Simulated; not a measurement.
A plane-wave DFT run (scalar-relativistic PAW potentials unless the input names others): input and command.

```yaml
crystal:
  lattice:
    - [-2.876127805, 2.876127805, 6.4833090721]
    - [2.876127805, -2.876127805, 6.4833090721]
    - [2.876127805, 2.876127805, -6.4833090721]
  atoms:
    - { symbol: Ba, position: [0.25, 0.75, 0.5] }
    - { symbol: Ba, position: [0.5, 0.5, 0.0] }
    - { symbol: W, position: [0.75, 0.25, 0.5] }
    - { symbol: W, position: [0.0, 0.0, 0.0] }
    - { symbol: O, position: [0.1533864938, 0.0434186707, 0.351316234] }
    - { symbol: O, position: [0.6921024367, 0.8020702598, 0.648683766] }
    - { symbol: O, position: [0.0578975633, 0.4479297402, 0.851316234] }
    - { symbol: O, position: [0.5520702598, 0.4033864938, 0.6099678232] }
    - { symbol: O, position: [0.1979297402, 0.8466135062, 0.8900321768] }
    - { symbol: O, position: [0.9565813293, 0.3078975633, 0.1099678232] }
    - { symbol: O, position: [0.7934186707, 0.9421024367, 0.3900321768] }
    - { symbol: O, position: [0.5966135062, 0.2065813293, 0.148683766] }
basis:
  ecutwfc: 420
kpoints:
  mp_grid: { grid: [6, 6, 6] }
hamiltonian:
  xc: pbe
  hubbard: { sites: [{ species: W, l: d, u_eff: 6.2 }] }
scf:
  occupations: { method: cold, width: 0.025 }
output:
  forces: true
  eigenvalues: true
  stress: true
```

```bash
dft run input.yaml --threads 4 --pin off --max-ram 10240MiB --backend cpu --events-out ev --progress --plain --runs-dir out
```

Abridged log:
```
Ba: projections on atomic orbitals take those of the free atom [Kr 4d10] 5s2 5p6 6s2, of charge +0.00 (hamiltonian.pseudopotentials.projection_atoms); the dataset's partial waves leave at most 9.7e-6 of an orbital's norm unspanned inside its sphere
W: projections on atomic orbitals take those of the free atom [Kr 4d10 4f14] 5s2 5p6 5d4 6s2, of charge +0.00 (hamiltonian.pseudopotentials.projection_atoms); the dataset's partial waves leave at most 6.5e-5 of an orbital's norm unspanned inside its sphere
O: projections on atomic orbitals take those of the free atom [He] 2s2 2p4, of charge +0.00 (hamiltonian.pseudopotentials.projection_atoms); the dataset's partial waves leave at most 1.9e-8 of an orbital's norm unspanned inside its sphere
Pseudopotentials: kind: paw
Pseudopotential: Ba, paw, valence charge 10, recommended cutoff 420 eV (normal)
Pseudopotential: W, paw, valence charge 14, recommended cutoff 420 eV (normal)
Pseudopotential: O, paw, valence charge 6, recommended cutoff 420 eV (normal)
Functional definition: PBE
Crystal: 12 atoms, lattice volume = 214.523 Å³
Basis set: ecut = 420 eV, 4205 PW (Γ), exchange–correlation on 108×108×108 points (8 copies of the dense FFT grid, shifted against one another)
Bands: 60, of which v1, the nominal top of the filled ones, is band 48 counted from 1 (47 counted from 0)
Symmetry: 8 space group operations
Space group: I41/a (ITA 88), of the structure as read, at distance tolerance 6.0e-5 Å
k-points: 36 of 216
Initial density: superposition of atomic densities (chi_scale 0.1, normalization cell, long waves of neutral atoms under a Hubbard term (reshape's long-wave potential 0.03 eV rms, cloud 2.81 Å wide))
Initial wavefunctions: pseudopotential atomic-orbital guess
Functional: x = pbe(κ = 0.804, μ = 0.21951497), c = pbe(β = 0.06672455)
SCF iter   1: F=—  HF=-37214.926220 eV  |F-HF|=—  |Δ(HF+E_count)|=         —  Δρ=8.68e-2  dr2=3.42e1  ethr=3.10e-3  ⟨swp⟩=12.6  Hψ=12249  notcnv=0
SCF iter   2: F=—  HF=-37207.405151 eV  |F-HF|=—  |Δ(HF+E_count)|=    7.52e0  S|Δr|=    0.00e0  Δρ=4.57e-2  dr2=4.73e0  ethr=3.10e-3  ⟨swp⟩=6.7  Hψ=7043  notcnv=0  defer=180
SCF iter   3: F=—  HF=-37206.368022 eV  |F-HF|=—  |Δ(HF+E_count)|=    1.04e0  S|Δr|=    0.00e0  Δρ=1.79e-2  dr2=1.31e0  ethr=3.10e-3  ⟨swp⟩=6.9  Hψ=4306  notcnv=0  defer=197
SCF iter   4: F=—  HF=-37206.094497 eV  |F-HF|=—  |Δ(HF+E_count)|=   2.74e-1  S|Δr|=    0.00e0  Δρ=7.15e-3  dr2=1.60e-1  ethr=1.36e-3  ⟨swp⟩=8.0  Hψ=4726  notcnv=0  defer=200
SCF iter   5: F=—  HF=-37206.095818 eV  |F-HF|=—  |Δ(HF+E_count)|=   1.32e-3  S|Δr|=    0.00e0  Δρ=2.56e-3  dr2=2.21e-2  ethr=1.66e-4  ⟨swp⟩=5.8  Hψ=4313  notcnv=0  defer=204
SCF iter   6: F=—  HF=-37206.098323 eV  |F-HF|=—  |Δ(HF+E_count)|=   2.51e-3  S|Δr|=    0.00e0  Δρ=8.41e-4  dr2=2.91e-3  ethr=2.30e-5  ⟨swp⟩=5.8  Hψ=3918  notcnv=0  defer=203
SCF iter   7: F=—  HF=-37206.098371 eV  |F-HF|=—  |Δ(HF+E_count)|=   4.74e-5  S|Δr|=    0.00e0  Δρ=2.23e-4  dr2=2.14e-4  ethr=3.03e-6  ⟨swp⟩=2.9  Hψ=2872  notcnv=0  defer=189
SCF iter   8: F=—  HF=-37206.098451 eV  |F-HF|=—  |Δ(HF+E_count)|=   8.02e-5  S|Δr|=    0.00e0  Δρ=2.94e-5  dr2=3.30e-6  ethr=2.23e-7  ⟨swp⟩=2.2  Hψ=2850  notcnv=0  defer=187
SCF iter   9: F=—  HF=-37206.098330 eV  |F-HF|=—  |Δ(HF+E_count)|=   1.21e-4  S|Δr|=    0.00e0  Δρ=6.80e-6  dr2=1.39e-7  ethr=3.44e-9  ⟨swp⟩=2.1  Hψ=3572  notcnv=0  defer=187
SCF iter  10: F=-37206.098330 eV  HF=-37206.098330 eV  |F-HF|=2.05e-9  |Δ(HF+E_count)|=   1.61e-7  S|Δr|=    0.00e0  Δρ=1.20e-6  dr2=4.11e-9  ethr=1.04e-10  ⟨swp⟩=19.2  Hψ=15331  notcnv=0
SCF 1 converged in 10 iterations: F = -37206.098330 eV  dr2 = 4.11e-9
SCF converged after 10 iterations
Stability not checked: this state was not tested for a lower state beside it, because cold or Methfessel-Paxton smearing, or corrected tetrahedra, fill the levels in a way that the test cannot read (fill_not_monotonic; see scf.lower_state_search)
Free energy (F): -37206.098330 eV
Harris-Foulkes:  -37206.098330 eV  (|F-HF|=2.05e-9)
Internal energy: -37206.098330 eV  (E = F + TS)
E sigma→0 (E₀):  -37206.098330 eV
Fermi energy:    7.782792 eV
Step filling:    the computed levels leave a gap of 4.7847 eV = 191.4 smearing widths at the electron count; against every level under it full and every level over it empty, smearing changes F+E_penalty+E_count by +0.00e0 meV and its σ→0 estimate by +0.00e0 meV
--- Forces (eV/Å), atoms counted from 1 ---
  atom   1  Ba     0.00000000     0.00000000     0.00000000
  atom   2  Ba     0.00000000     0.00000000     0.00000000
  atom   3  W      0.00000000     0.00000000     0.00000000
  atom   4  W      0.00000000     0.00000000     0.00000000
  atom   5  O      0.00024244     0.00135764     0.00268434
  atom   6  O     -0.00024244    -0.00135764     0.00268434
  atom   7  O      0.00024244     0.00135764    -0.00268434
  atom   8  O      0.00135764    -0.00024244     0.00268434
  atom   9  O     -0.00135764     0.00024244    -0.00268434
  atom  10  O      0.00135764    -0.00024244    -0.00268434
  atom  11  O     -0.00135764     0.00024244     0.00268434
  atom  12  O     -0.00024244    -0.00135764    -0.00268434
--- Stress (GPa, compression-positive) ---
       -1.502867       0.000000       0.000000
        0.000000      -1.502867       0.000000
        0.000000       0.000000      -1.497550
  P = ⅓ Tr σ = -1.5011 GPa (-15.011 kbar)
Occupation matrices written to <dir>
```

Apart from outputs, empty bands and the relaxation, which only the reference makes, the input differs from a reference run on usual settings in scf.occupations.method: "gaussian" → "cold"; scf.occupations.width: 0.02 → 0.025. The reference, at the same geometry, ended its own course with pressure -1.50 GPa, largest force 0.003 eV/Å, gap on the mesh 4.78 eV. This run converged in 10 SCF iterations with an energy at zero smearing within 0.01 meV/atom of the reference's, pressure -1.50 GPa, largest force 0.003 eV/Å, gap on the mesh 4.78 eV.

It took 19 s on 4 threads of Arm Neoverse V1 (shared host), peak memory 1.1 GiB.